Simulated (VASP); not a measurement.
# HfS2 (P-3m1) in VASP: notebook, part 2 of 2

VASP 6.6.1.

**3. Relaxation of cell and atoms, LDA**

This run uses another cell than the first one, of 20.72 Å³/atom, 0.895 times its volume.

Input file INCAR:

```
SYSTEM = HfS2
PREC = Accurate
ENCUT = 600
EDIFF = 1E-7
ISMEAR = 0
SIGMA = 0.03
LREAL = .FALSE.
LASPH = .TRUE.
NELM = 80
ALGO = Normal
ISIF = 3
LWAVE = .FALSE.
LCHARG = .FALSE.
GGA = CA
IBRION = 2
NSW = 90
EDIFFG = -0.005
```

Input file KPOINTS:

```
regular mesh
0
G
  9 9 5
  0 0 0
```

Input file POSCAR:

```
HfS2                                    
1.0
    3.5557291443      0.0000000000      0.0000000000
   -1.7778645721      3.0793517679      0.0000000000
   -0.0000000000     -0.0000000000      5.6777553581
  Hf              S             
     1     2
Direct
     0.0000000000000000    0.0000000000000000    1.0000000000000000
     0.6666666699999979    0.3333333300000021    0.7458751009772340
     0.3333333300000021    0.6666666699999979    0.2541248990227661
```

Potentials or basis: VASP PAW LDA potentials, release 64 (Hf_pv, S).

Run with:

```bash
> cat potpaw_LDA.64/Hf_pv/POTCAR potpaw_LDA.64/S/POTCAR > POTCAR
> mpirun -np 1 vasp_std > vasp.out
```

Wall time 61 s (1 thread of Intel Xeon Platinum 8488C (Sapphire Rapids), shared host); peak memory 0.2 GiB.

It converged, with:

```
Free energy               : -24.8784 eV
Energy gained by relaxing : 0.0 meV/atom
Ionic steps               : 2
Pressure after relaxing   : 0.0 GPa
Band gap on the k mesh    : 0.65 eV, indirect (least direct gap 1.62 eV)
```

Final structure:
```
Hf S
1.0
     3.55532    0.00000    0.00000
    -1.77766    3.07900    0.00000
     0.00000    0.00000    5.67909
Hf S
1 2
Direct
  0.00000 0.00000 0.00000
  0.66667 0.33333 0.74583
  0.33333 0.66667 0.25417
```

Levels at points of the mesh, in eV from the valence-band top:
```tsv
k point	band 7	band 8	band 9	band 10	band 11	band 12	band 13	band 14	band 15
(0.00, 0.00, 0.00)	-3.05	-3.05	-0.16	-0.16	0.00	1.69	1.69	2.23	5.18
```

Caveat: spin-orbit coupling is left out, which moves the levels of the heavy elements; an odd mesh through Γ misses points on the zone boundary, where band edges often lie.

**4. Relaxation of cell and atoms, rev-vdW-DF2**

Input file INCAR:

```
AGGAC    = 0.0          
ALGO     = Normal         # electronic algorithm
EDIFF    = 1E-6           # SCF threshold, eV
EDIFFG   = -0.01          # ionic threshold
ENCUT    = 600            # plane-wave cutoff, eV
GGA      = MK             # functional
IBRION   = 2              # ionic algorithm
ISIF     = 3              # what is computed and relaxed
ISMEAR   = 0              # smearing method
LASPH    = True           # aspherical terms in the spheres
LCHARG   = False          # write CHGCAR
LREAL    = False          # projectors in reciprocal space
LUSE_VDW = True         
LWAVE    = False          # write WAVECAR
NELM     = 80             # most SCF steps
NSW      = 90             # ionic steps
PARAM1   = 0.1234       
PARAM2   = 0.711357     
PREC     = Accurate       # precision mode
SIGMA    = 0.03           # smearing width, eV
ZAB_VDW  = -1.8867
```

Input file KPOINTS:

```
k-points
0
Gamma
  9 9 5
```

Input file POSCAR:

```
HfS2
1.0
    3.6396641800      0.0000000000      0.0000000000
   -1.8198320900      3.1520416411      0.0000000000
    0.0000000000      0.0000000000      6.0555624700
Hf S
1 2
Direct
    0.0000000000      0.0000000000      0.0000000000
    0.6666666700      0.3333333300      0.7639520500
    0.3333333300      0.6666666700      0.2360479500
```

Potentials or basis: VASP PAW PBE potentials, release 64 (Hf_pv, S).

Run with:

```bash
> cat potpaw_PBE.64/Hf_pv/POTCAR potpaw_PBE.64/S/POTCAR > POTCAR
> mpirun -np 1 vasp_std > vasp.out
```

Wall time 15 min (1 thread of Intel Xeon Platinum 8259CL at 2.50GHz (Skylake/Cascade Lake), shared host); peak memory 0.49 GiB.

It converged, with:

```
Free energy                            : -18.2971 eV
Relaxed volume                         : 21.98 Å³/atom
Relaxed cell                           : a = 3.614 Å, b = 3.614 Å, c = 5.830 Å, α = 90.00°, β = 90.00°, γ = 120.00°
Space group after relaxing (to 0.05 Å) : P-3m1 (No. 164)
Energy gained by relaxing              : 5.9 meV/atom
Ionic steps                            : 10
Pressure after relaxing                : 0.0 GPa
Band gap on the k mesh                 : 0.95 eV, indirect (least direct gap 1.85 eV)
```

Forces on the atoms (eV/Å):
```
Hf   0.000  0.000  0.000
S    0.000  0.000  0.003
S    0.000  0.000 -0.003
```

Step by step:
| step | energy change (eV) | largest force (eV/Å) | pressure (GPa) | volume (Å³) |
| --- | --- | --- | --- | --- |
| 1 | 0.0000 | 0.2067 | -0.30 | 69.47 |
| 2 | -0.0047 | 0.1408 | -0.21 | 69.04 |
| 3 | -0.0067 | 0.0531 | -0.10 | 68.48 |
| 4 | -0.0096 | 0.0500 | -0.06 | 68.07 |
| 5 | -0.0157 | 0.0399 | 0.10 | 66.83 |
| 6 | -0.0124 | 0.0062 | 0.67 | 64.36 |
| 7 | -0.0173 | 0.0473 | 0.31 | 66.03 |
| 8 | -0.0173 | 0.0439 | 0.35 | 65.81 |
| 9 | -0.0107 | 0.2466 | -1.72 | 66.62 |
| 10 | -0.0176 | 0.0027 | 0.02 | 65.94 |

Final structure:
```
CELL_PARAMETERS angstrom
3.61381 0.00000 0.00000
-1.80690 3.12965 0.00000
0.00000 0.00000 5.83011
ATOMIC_POSITIONS crystal
Hf 0.00000 0.00000 0.00000
S 0.66667 0.33333 0.75070
S 0.33333 0.66667 0.24930
```

Levels at points of the mesh, in eV from the valence-band top:
| k point | band 9 | band 10 | band 11 | band 12 | band 13 | band 14 |
| --- | --- | --- | --- | --- | --- | --- |
| (0.00, 0.00, 0.00) | -0.12 | -0.12 | 0.00 | 1.88 | 1.88 | 2.44 |

Caveat: the PAW data sets were made with another functional, which shifts forces and pressure a little; spin-orbit coupling is left out, which moves the levels of the heavy elements; an odd mesh through Γ misses points on the zone boundary, where band edges often lie.

**5. Relaxation of cell and atoms, rev-vdW-DF2**

This run uses another cell than the first one, of 21.98 Å³/atom, 0.949 times its volume.

INCAR: that of step 4 with these lines changed.

```diff
@@ -2,4 +2,4 @@
 ALGO     = Normal         # electronic algorithm
-EDIFF    = 1E-6           # SCF threshold, eV
-EDIFFG   = -0.01          # ionic threshold
+EDIFF    = 1E-7           # SCF threshold, eV
+EDIFFG   = -0.005         # ionic threshold
 ENCUT    = 600            # plane-wave cutoff, eV
```

KPOINTS is that of step 4.

Input file POSCAR:

```
HfS2                                    
1.0
    3.6138060602      0.0000000000     -0.0000000000
   -1.8069030301      3.1296478524      0.0000000000
   -0.0000000000     -0.0000000000      5.8301069043
  Hf              S             
     1     2
Direct
     0.0000000000000000    1.0000000000000000    0.0000000000000000
     0.6666666699999979    0.3333333300000021    0.7507017013805954
     0.3333333300000021    0.6666666699999979    0.2492982986194044
```

Potentials or basis: VASP PAW PBE potentials, release 64 (Hf_pv, S).

Run with:

```bash
> cat potpaw_PBE.64/Hf_pv/POTCAR potpaw_PBE.64/S/POTCAR > POTCAR
> mpirun -np 1 vasp_std > vasp.out
```

OUTCAR:

```text
EDIFF = 1E-7
   EDIFFG = -0.005
   ENCUT = 600
   GGA = MK
   IBRION = 2
   ISIF = 3
   ISMEAR = 0
   LASPH = True
   LREAL = False
   NELM = 80
   NSW = 90
   PREC = Accurate

 ion  position               nearest neighbor table
   1  0.000  0.000  0.000-   2 2.54   3 2.54   3 2.54   2 2.54   2 2.54   3 2.54
   2  0.667  0.333  0.751-   1 2.54   1 2.54   1 2.54
   3  0.333  0.667  0.249-   1 2.54   1 2.54   1 2.54

  LATTYP: Found a hexagonal cell.
 ALAT       =     3.6138060602
 C/A-ratio  =     1.6132871569

  Lattice vectors:

[... 630 lines left out ...]
  --------------------------------------------------------------------------------------
  -------------------------------------------------------------------------------------
  Total        0.0055268      0.0055268      0.0014851      0.0000000      0.0000000      0.0000000
  in kB        0.1342919      0.1342919      0.0360843      0.0000000      0.0000000      0.0000000
  external PRESSURE =       0.1015560 kB  Pullay stress =       0.0000000 kB

 VOLUME and BASIS-vectors are now :
 -----------------------------------------------------------------------------
  energy-cutoff  :      600.00
  volume of cell :       65.94
      direct lattice vectors                 reciprocal lattice vectors
     3.613806060  0.000000000  0.000000000     0.276716565  0.159762383  0.000000000
    -1.806903030  3.129647852  0.000000000     0.000000000  0.319524767  0.000000000
     0.000000000  0.000000000  5.830106904     0.000000000  0.000000000  0.171523441

 POSITION                                       TOTAL-FORCE (eV/Angst)
 -----------------------------------------------------------------------------------
      0.00000      0.00000      0.00000         0.000000      0.000000     -0.000000
      1.80690      1.04322      4.37667        -0.000000      0.000000      0.002651
     -0.00000      2.08643      1.45344         0.000000      0.000000     -0.002651
 -----------------------------------------------------------------------------------
    total drift:                               -0.000000     -0.000000     -0.000000

  FREE ENERGIE OF THE ION-ELECTRON SYSTEM (eV)
  ---------------------------------------------------
  free  energy   TOTEN  =       -18.2967692497 eV

  energy  without entropy=      -18.2967692497  energy(sigma->0) =      -18.29676925

Total vdW correction in eV:      3.0659518

 reached required accuracy - stopping structural energy minimisation
```

Run time: 2 min. Hardware: 1 thread of Intel Xeon Platinum 8259CL at 2.50GHz (Skylake/Cascade Lake), shared host; peak memory 0.48 GiB.

What came out:

```yaml
Free_energy: -18.2968 eV
Pressure_after_relaxing: 0.0 GPa
Band_gap_on_the_k_mesh: 0.95 eV, indirect (least direct gap 1.85 eV)
```

Forces in eV/Å, atoms in the order of the input:
```
Hf   0.000  0.000  0.000
S    0.000  0.000  0.003
S    0.000  0.000 -0.003
```

Final structure:
```yaml
crystal:
  lattice:
    - [3.61381, 0.00000, 0.00000]
    - [-1.80690, 3.12965, 0.00000]
    - [0.00000, 0.00000, 5.83011]
  atoms:
    - { symbol: Hf, position: [0.00000, 0.00000, 0.00000] }
    - { symbol: S, position: [0.66667, 0.33333, 0.75070] }
    - { symbol: S, position: [0.33333, 0.66667, 0.24930] }
```

Caveat: the relaxation stopped at its first step, so nothing moved; the PAW data sets were made with another functional, which shifts forces and pressure a little; spin-orbit coupling is left out, which moves the levels of the heavy elements; an odd mesh through Γ misses points on the zone boundary, where band edges often lie.
